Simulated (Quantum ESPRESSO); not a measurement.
## CSO under changes of volume

One of the cells (26.051 Å³/atom); the others are scaled copies at fixed shape and fractional positions:

```xyz
3
Lattice="2.6007 -3.6279 0.0000 2.6007 3.6279 0.0000 -0.9310 0.0000 4.1416" Properties=species:S:1:pos:R:3 pbc="T T T"
S     0.6916    0.0000    4.1354
O     3.6703    0.0000    1.8075
C     2.7876    0.0000    1.0286
```

The cell comes from a database or a generator and needn't be the stable form of this composition.

* Program: Quantum ESPRESSO 7.5
* Functional: PBEsol
* Potentials or basis: GBRV 1.5 PBEsol
* Cutoff: 612 eV
* Density cutoff: 4898 eV
* k mesh: 7 × 7 × 7
* Occupations: fermi-dirac, width 0.05 eV
* Spin: no spin polarisation

```csv
volume (Å³/atom),energy over the lowest point (meV/atom),pressure (GPa),gap on the mesh (eV)
24.488,15.77,3.8,5.05
25.009,5.76,2.2,5.00
25.530,0.65,0.8,4.95
26.051,0.00,-0.5,4.91
26.572,?,?,?
27.093,10.38,-2.7,4.81
27.614,20.70,-3.7,4.76
```

Q: What does the run at 26.572 Å³/atom give?

A: Energy over the lowest point 3.37 meV/atom; pressure -1.7 GPa; gap on the mesh 4.86 eV.

Worked out: A Birch-Murnaghan fit of order 3 (a polynomial in V^(-2/3)) to the other rows has its minimum at 25.87 Å³/atom with B0 = V·E''(V) = 64 GPa and B' = 3.9 at fixed shape and positions, which overstates the stiffness. It gives 3.37 meV/atom at 26.572 Å³/atom, against the run's 3.37, and -dE/dV = -1.6 GPa, against -1.7. A straight line through the other rows of the gap, of slope -2.4 eV per unit of ln V, gives 4.86 eV, against the run's 4.86.

Energies are extrapolated to zero smearing.

Caveats: an odd mesh through Γ misses points on the zone boundary, where band edges often lie.

Timing: 7 timed runs behind this (PBEsol single point; inputs of 3 atoms) needed 21 to 27 s of wall time each (median 23 s), on 2 MPI ranks of Intel Xeon 6975P-C (Granite Rapids). Launch command: `OMP_NUM_THREADS=1 mpirun -n 2 pw.x -nk 2 -in pw.in > pw.out`. The hosts were shared with other jobs, which can slow a run.
